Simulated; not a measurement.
# GdTe (Fm-3m): spiral at q = 0

These are results of DFT, LDA, all-electron LAPW, scalar-relativistic, not measurements.

Command: `dft run input.yaml --threads 2 --pin off --max-ram 4096MiB --backend cpu --events-out ev --progress --plain --runs-dir out`

```yaml
crystal:
  lattice:
    - [0.0, 3.1129287316, 3.1129287316]
    - [3.1129287316, 0.0, 3.1129287316]
    - [3.1129287316, 3.1129287316, 0.0]
  atoms:
    - { symbol: Gd, position: [0.0, 0.0, 0.0], spin: 6.8, spin_axis: [1.0, 0.0, 0.0] }
    - { symbol: Te, position: [0.5, 0.5, 0.5] }
magnetization:
  noncollinear: true
  spin_spiral: { q: [0.0, 0.0, 0.0] }
kpoints:
  mp_grid: { grid: [9, 9, 9] }
scf:
  occupations: { method: fermi_dirac, width: 0.03 }
hamiltonian:
  xc: lda
  pseudopotentials: { kind: all_electron, lapw: { basis_error: 0.001 } }
output:
  eigenvalues: false
```

Output:

```
settings of this run that can trade accuracy for cost: output.eigenvalues: false. Do not mix this run's numbers with those of runs without the same settings; the input reference describes each key
LAPW: plane waves up to 7.316 Å⁻¹, error target 1.0e-3 eV per atom; small_component_spin mean_spin; Te in spheres of 1.507 Å, 24 of its electrons in bands, Dirac shells []; Gd in spheres of 1.605 Å, 34 of its electrons in bands, Dirac shells [] (how accurate: hamiltonian.pseudopotentials.lapw.basis_error, Limitations)
band count auto-derived: 72 (N_el = 58.0; filled up to band 58; 70 by the electrons, moments and atoms)
Engine: dft
Pseudopotentials: kind: all_electron
Pseudopotential: Gd, LAPW, valence charge 34, lapw/all_electron/scalar/gaussian/Gd, Koelling and Harmon's equation, gaussian nucleus
Pseudopotential: Te, LAPW, valence charge 24, lapw/all_electron/scalar/gaussian/Te, Koelling and Harmon's equation, gaussian nucleus
Functional definition: SPW92
  exchange = slater_x
  correlation = pw_c
Crystal: 2 atoms, lattice volume = 60.331 Å³
Basis set: ecut = 203.91673372478132 eV, 411 PW (Γ), exchange–correlation at level 2
Bands: 72, of which v1, the nominal top of the filled ones, is band 58 counted from 1 (57 counted from 0)
Symmetry: 48 space group operations
k-points: 35 of 729
Spin spiral: q = (0, 0, 0) of the reciprocal vectors; moments are told in the frame that turns with it, a site's in that at the site
Non-local potential: Gd, projectors of the file, none
Non-local potential: Te, projectors of the file, none
Initial density: superposition of atomic densities (chi_scale 0.1, normalization cell, long waves kept (reshape's long-wave potential 0.00 eV rms))
Starting moments: Σ|m| = 6.8 μB on 1 of 2 sites
Initial wavefunctions: plane waves of lowest kinetic energy (no species holds an atomic orbital)
Functional: x = slater, c = lda
iter 1 solved again at ethr=5.88e-4 eV; its pass at ethr=1.00e-1 eV (dr2=3.41e-1 eV) is discarded
SCF iter   1: F=—  HF=-491223.668724 eV  |F-HF|=—  |Δ(HF+E_count)|=         —  Δρ=2.24e-2  dr2=3.41e-1  dr2_m=6.92e-2  ethr=5.88e-4  |M|=6.03e0 ∫|m|=6.07e0 μB  β_m=0.30  ⟨swp⟩=2.5  Hψ=15415  notcnv=0
preconditioner: auto → Kerker (q_TF=auto, 2.710 Å⁻¹)  [metal: Δε(μ)=0.006 eV  Ē_g=11.075 eV  σ=0.030 eV  W_gap=0.05  n_scr=14 (ndim 8)  ℏωp=22.4 eV  f_vac=0.008  D(μ)=23.67/eV (n_scr^D=608)]
spin=Noncollinear: Kerker preconditioning applied to the charge; magnetization (m_x, m_y, m_z) channels mix plain (no charge-response kernel on spin).
SCF iter   2: F=—  HF=-491224.382462 eV  |F-HF|=—  |Δ(HF+E_count)|=   7.14e-1  Δρ=1.96e-2  dr2=5.60e-1  dr2_m=2.60e-2  ethr=5.88e-4  |M|=7.09e0 ∫|m|=7.13e0 μB  β_m=1.00  ⟨swp⟩=3.0  Hψ=8898  notcnv=0
SCF iter   3: F=—  HF=-491223.044174 eV  |F-HF|=—  |Δ(HF+E_count)|=    1.34e0  Δρ=1.30e-2  dr2=2.48e-1  dr2_m=5.89e-4  ethr=5.88e-4  |M|=7.12e0 ∫|m|=7.19e0 μB  β_m=1.00  ⟨swp⟩=2.8  Hψ=8045  notcnv=0
SCF iter   4: F=—  HF=-491223.091362 eV  |F-HF|=—  |Δ(HF+E_count)|=   4.72e-2  Δρ=2.26e-2  dr2=1.18e-1  dr2_m=7.07e-2  ethr=4.27e-4  |M|=6.29e0 ∫|m|=6.39e0 μB  β_m=0.30  ⟨swp⟩=2.6  Hψ=7711  notcnv=0
SCF iter   5: F=—  HF=-491222.873252 eV  |F-HF|=—  |Δ(HF+E_count)|=   2.18e-1  Δρ=5.88e-3  dr2=5.46e-2  dr2_m=2.42e-3  ethr=2.03e-4  |M|=7.00e0 ∫|m|=7.07e0 μB  β_m=1.00  ⟨swp⟩=2.9  Hψ=8190  notcnv=0
SCF iter   6: F=—  HF=-491222.845062 eV  |F-HF|=—  |Δ(HF+E_count)|=         —  Δρ=4.28e-3  dr2=2.89e-2  dr2_m=9.62e-5  ethr=9.41e-5  |M|=6.97e0 ∫|m|=7.04e0 μB  β_m=0.30  ⟨swp⟩=2.0  Hψ=7222  notcnv=0
the basis was enlarged: its passes take 7.9 MiB over the memory plan, 2 of 2 planned eigensolver slots
SCF iter   7: F=—  HF=-491222.824693 eV  |F-HF|=—  |Δ(HF+E_count)|=   2.04e-2  Δρ=7.71e-3  dr2=4.39e-3  dr2_m=8.22e-3  ethr=4.98e-5  |M|=6.70e0 ∫|m|=6.79e0 μB  β_m=0.30  ⟨swp⟩=2.1  Hψ=7982  notcnv=0
SCF iter   8: F=—  HF=-491222.824228 eV  |F-HF|=—  |Δ(HF+E_count)|=   4.65e-4  Δρ=5.27e-3  dr2=3.18e-3  dr2_m=3.84e-3  ethr=7.57e-6  |M|=6.70e0 ∫|m|=6.79e0 μB  β_m=0.30  ⟨swp⟩=2.0  Hψ=7847  notcnv=0
iter 9 solved again at ethr=2.65e-7 eV; its pass at ethr=5.49e-6 eV (dr2=1.54e-4 eV) is discarded
SCF iter   9: F=—  HF=-491222.818898 eV  |F-HF|=—  |Δ(HF+E_count)|=   5.33e-3  Δρ=1.28e-3  dr2=1.54e-4  dr2_m=2.26e-4  ethr=2.65e-7  |M|=6.80e0 ∫|m|=6.87e0 μB  β_m=1.00  ⟨swp⟩=2.0  Hψ=13061  notcnv=0
SCF iter  10: F=—  HF=-491222.819218 eV  |F-HF|=—  |Δ(HF+E_count)|=   3.21e-4  Δρ=4.64e-4  dr2=3.62e-5  dr2_m=2.98e-5  ethr=2.65e-7  |M|=6.78e0 ∫|m|=6.86e0 μB  β_m=0.30  ⟨swp⟩=2.0  Hψ=7793  notcnv=0
SCF iter  11: F=—  HF=-491222.820029 eV  |F-HF|=—  |Δ(HF+E_count)|=   8.11e-4  Δρ=6.47e-4  dr2=5.43e-4  dr2_m=5.35e-5  ethr=6.23e-8  |M|=6.81e0 ∫|m|=6.89e0 μB  β_m=1.00  ⟨swp⟩=3.0  Hψ=8311  notcnv=0
SCF iter  12: F=—  HF=-491222.819216 eV  |F-HF|=—  |Δ(HF+E_count)|=   8.13e-4  Δρ=4.78e-4  dr2=7.78e-5  dr2_m=3.16e-5  ethr=6.23e-8  |M|=6.79e0 ∫|m|=6.87e0 μB  β_m=0.30  ⟨swp⟩=3.0  Hψ=8124  notcnv=0
SCF iter  13: F=—  HF=-491222.819160 eV  |F-HF|=—  |Δ(HF+E_count)|=   5.65e-5  Δρ=6.27e-4  dr2=2.02e-6  dr2_m=5.43e-5  ethr=6.23e-8  |M|=6.78e0 ∫|m|=6.86e0 μB  β_m=0.30  ⟨swp⟩=2.5  Hψ=7808  notcnv=0
SCF iter  14: F=—  HF=-491222.819190 eV  |F-HF|=—  |Δ(HF+E_count)|=   3.02e-5  Δρ=4.77e-4  dr2=6.57e-7  dr2_m=3.15e-5  ethr=3.49e-9  |M|=6.78e0 ∫|m|=6.86e0 μB  β_m=0.30  ⟨swp⟩=2.3  Hψ=7805  notcnv=0
SCF iter  15: F=—  HF=-491222.819207 eV  |F-HF|=—  |Δ(HF+E_count)|=   1.74e-5  Δρ=3.53e-4  dr2=2.42e-7  dr2_m=1.72e-5  ethr=1.13e-9  |M|=6.78e0 ∫|m|=6.86e0 μB  β_m=0.30  ⟨swp⟩=2.3  Hψ=7807  notcnv=0
Mixer restart at iter 15: flushing history
spin-set hold released at iteration 15 (site moments' squared step at or under half its running peak, from the soft ceiling on): the magnetisation degrees of freedom join the quasi-Newton model from the next iteration; the mixer history was flushed
SCF iter  16: F=—  HF=-491222.819217 eV  |F-HF|=—  |Δ(HF+E_count)|=   9.70e-6  Δρ=2.70e-4  dr2=1.99e-7  dr2_m=1.00e-5  ethr=4.18e-10  |M|=6.78e0 ∫|m|=6.86e0 μB  β_m=0.65  ⟨swp⟩=2.4  Hψ=7818  notcnv=0
SCF iter  17: F=—  HF=-491222.819258 eV  |F-HF|=—  |Δ(HF+E_count)|=   4.05e-5  Δρ=1.91e-4  dr2=1.71e-5  dr2_m=5.03e-6  ethr=3.42e-10  |M|=6.78e0 ∫|m|=6.86e0 μB  β_m=0.37  ⟨swp⟩=3.2  Hψ=8731  notcnv=0
SCF iter  18: F=—  HF=-491222.819231 eV  |F-HF|=—  |Δ(HF+E_count)|=   2.65e-5  Δρ=4.85e-5  dr2=1.26e-6  dr2_m=3.25e-7  ethr=3.42e-10  |M|=6.78e0 ∫|m|=6.86e0 μB  β_m=0.69  ⟨swp⟩=3.0  Hψ=8400  notcnv=0
SCF iter  19: F=—  HF=-491222.819229 eV  |F-HF|=—  |Δ(HF+E_count)|=   1.93e-6  Δρ=8.18e-6  dr2=6.23e-8  dr2_m=9.24e-9  ethr=3.42e-10  |M|=6.78e0 ∫|m|=6.86e0 μB  β_m=0.84  ⟨swp⟩=3.0  Hψ=7938  notcnv=0
SCF iter  20: F=-491222.819229 eV  HF=-491222.819229 eV  |F-HF|=1.17e-8  |Δ(HF+E_count)|=   6.66e-8  Δρ=2.14e-6  dr2=5.35e-9  dr2_m=1.18e-10  ethr=1.07e-10  |M|=6.78e0 ∫|m|=6.86e0 μB  ⟨swp⟩=2.0  Hψ=7799  notcnv=0
SCF 1 converged in 20 iterations: F = -491222.819229 eV  dr2 = 5.35e-9
WARN: this state was not checked for a lower one beside it: the run's test of it (scf.lower_state_search) could not run behind this SCF: none is made under non-collinear spin (noncollinear)
SCF converged after 20 iterations
Magnetization: |M| = 6.7783 μB,  M = (+6.7783, +0.0000, +0.0000) μB
Absolute magnetization: 6.8564 μB (∫|m|)
  site 0: m = (+6.7863, +0.0000, +0.0000) μB, |m| = 6.7863 μB  (R = 1.61 Å)
  site 1: m = (-0.0319, -0.0000, +0.0000) μB, |m| = 0.0319 μB  (R = 1.51 Å)
Free energy (F): -491222.819229 eV
Harris-Foulkes:  -491222.819229 eV  (|F-HF|=1.17e-8)
Internal energy: -491222.809247 eV  (E = F + TS)
E sigma→0 (E₀):  -491222.814238 eV
Entropy (-TS):   -0.009982 eV (-4.991 meV/atom)
Fermi energy:    14.734289 eV
--- Per-component energies (eV) ---
  E_band       = -3805.776221
  E_kinetic    = 528105.408317
  E_xc         = -11237.304642
  E_electrostatic = -1008090.912922  (all electrons and nuclei)
  E_smearing   = -0.009982  (= −TS)
  E_closure    = 0.000000  (closes the sum)
  E_atoms      = -491201.696771  (free atoms, spherical and without spin; not in F)
  Σ components = -491222.819229   (vs F -491222.819229, Δ=0.00e0)
  Basis errors (estimates in eV, not in F): energy 3.7e-4 per atom: plane waves 3.1e-4 (1.7e-4 summed), levels above the bands 7.1e-15, relativity 2.2e-9, radial functions 6.4e-5, core shells 1.1e-7; eigenvalues (radial functions only) 1.6e-6; not estimated: angular momenta, meshes, grids; target (lapw.basis_error) 1.0e-3; muffin-tin radii Te 1.507 Å, Gd 1.605 Å
settings of this run that can trade accuracy for cost: output.eigenvalues: false. Do not mix this run's numbers with those of runs without the same settings; the input reference describes each key
```

Site moments (μB): Gd1 6.79, Te2 -0.03. Cell moment 6.78 μB in the turning frame.

Without U a semilocal functional puts the f levels too near the Fermi level, which can change moments and the order of magnetic states; site and cell moments are spin moments. Spin–orbit coupling is left out although heavy atoms are present. In at least one run the program's final test of stability wasn't made or came to no verdict. With open f shells a run can end in a state that isn't the lowest. These are results for the start and cell typed. The real compound can order otherwise, in a larger cell, or not at all, since semilocal functionals at zero temperature often overstate magnetism.

It took 2.6 min on 2 threads of Arm Neoverse V1, with other jobs on the host, peak memory 0.7 GiB.
